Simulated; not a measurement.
Turning moments in V3Sn

We look at V3Sn: the coordinates of a database entry, unrelaxed (space group P6_3/mmc), with 8 atoms per cell. Forces or pressure are large there, so the entry is far from the computed equilibrium and may be faulty or of a sample under other conditions. Source: COD entry 1527123, which need not be the ambient phase.

```
Sn V
1.0
     5.69400    0.00000    0.00000
    -2.84700    4.93115    0.00000
     0.00000    0.00000    4.55500
Sn V
2 6
Cartesian
  0.0000 3.2874 1.1387
  2.8470 1.6437 3.4162
  2.8470 3.2841 1.1387
  -1.4207 4.1076 3.4162
  1.4263 0.8235 1.1387
  0.0000 1.6470 3.4162
  4.2677 0.8235 1.1387
  1.4207 4.1076 3.4162
```

Atoms are numbered from 1 in the order listed.

Theory: DFT, PBE, PAW, plane waves, scalar-relativistic.

- Plane-wave cutoff: 420 eV
- k-point mesh: 3×3×3 (Γ-centred)
- Occupations: Gaussian smearing, 0.1 eV
- Valence electrons: 106

Site moments are integrals over atomic spheres and don't add up to the total.

Spins are non-collinear (locally collinear form of the functional); moments are vectors (x, y, z) in μB. Without spin–orbit coupling a common rotation of all moments costs nothing, so only their relative directions matter.

A converged state need not be the lowest one of the cell; “lowest” counts the 11 runs made.

Launched as:
```sh
dft run input.yaml --threads 4 --pin off --max-ram 9216MiB --backend cpu --events-out ev --progress --plain --runs-dir out
```

Machine: 4 threads of Arm Neoverse V1, with other jobs on the host.

A converged run took 20 to 790 s.

| starting vectors | settings | outcome | final moments | F − F(lowest) (meV/atom) |
| --- | --- | --- | --- | --- |
| V3 (0.00, 0.00, 2.00), V4 (0.00, 0.00, 2.00), V5 (0.00, 0.00, 2.00), V6 (0.00, 0.00, 2.00), V7 (0.00, 0.00, 2.00), V8 (0.00, 0.00, 2.00) | parallel moments along z | converged in 23 iterations | no moments | 0.0 |
| V3 (0.00, 0.00, 2.00), V4 (0.00, 0.00, -2.00), V5 (0.00, 0.00, 2.00), V6 (0.00, 0.00, 2.00), V7 (0.00, 0.00, -2.00), V8 (0.00, 0.00, 2.00) | opposed moments +-++-+ along z | converged in 35 iterations | no moments | 0.0 |
| V3 (2.00, 0.00, 0.00), V4 (-1.01, 1.73, 0.00), V5 (-2.00, -0.02, 0.00), V6 (-1.01, 1.73, 0.00), V7 (2.00, 0.00, 0.00), V8 (0.99, -1.74, 0.00) | flat spiral with wave vector (1 0 0) of the cell | converged in 51 iterations | no moments | 0.0 |
| V3 (2.00, 0.00, 0.00), V4 (0.99, 1.73, 0.00), V5 (-2.00, -0.02, 0.00), V6 (-0.98, -1.74, 0.00), V7 (-2.00, -0.02, 0.00), V8 (0.99, 1.73, 0.00) | flat spiral with wave vector (0 1 0) of the cell | converged in 63 iterations | no moments | 0.0 |
| V3 (0.04, -0.26, 1.98), V4 (-1.89, -0.13, 0.64), V5 (-1.46, 0.35, 1.32), V6 (-1.33, -1.27, -0.78), V7 (1.72, -0.82, 0.62), V8 (0.81, 1.32, -1.27) | moments in random directions | converged in 90 iterations | no moments | 0.0 |
| V3 (0.35, 0.00, 1.97), V4 (0.35, 0.00, -1.97), V5 (0.35, 0.00, 1.97), V6 (0.35, 0.00, 1.97), V7 (0.35, 0.00, -1.97), V8 (0.35, 0.00, 1.97) | moments +-++-+ canted by 10 degrees | converged in 50 iterations | no moments | 0.0 |
| V3 (-1.24, 0.94, 1.25), V4 (0.52, 1.88, 0.42), V5 (1.19, -1.42, 0.74), V6 (0.16, -1.99, -0.18), V7 (0.49, 0.01, -1.94), V8 (-0.09, 1.68, 1.08) | moments in random directions | converged in 81 iterations | no moments | 0.0 |
| V3 (0.00, 0.00, 2.00), V4 (0.00, 0.00, 2.00), V5 (0.00, 0.00, 2.00), V6 (0.00, 0.00, -2.00), V7 (0.00, 0.00, -2.00), V8 (0.00, 0.00, -2.00) | opposed moments +++--- along z | converged in 31 iterations | no moments | 0.0 |
| V3 (0.00, 0.00, 2.00), V4 (0.00, 0.00, -2.00), V5 (0.00, 0.00, -2.00), V6 (0.00, 0.00, -2.00), V7 (0.00, 0.00, 2.00), V8 (0.00, 0.00, 2.00) | opposed moments +---++ along z | converged in 31 iterations | no moments | 0.0 |
| V3 (1.00, 0.00, 1.73), V4 (-1.00, 0.00, 1.73), V5 (1.00, 0.00, 1.73), V6 (-1.00, 0.00, 1.73), V7 (1.00, 0.00, 1.73), V8 (-1.00, 0.00, 1.73) | parallel moments fanned out by 30 degrees | converged in 29 iterations | no moments | 0.0 |
| V3 (-1.36, -0.49, -1.38), V4 (-1.41, 1.42, 0.10), V5 (0.88, -1.28, -1.26), V6 (-1.98, -0.16, 0.20), V7 (1.76, 0.54, 0.79), V8 (0.21, 1.85, 0.72) | moments in random directions, preconditioner LDOS | converged in 66 iterations | no moments | 0.0 |

All converged runs end at the same energy, within 0.2 meV/atom.
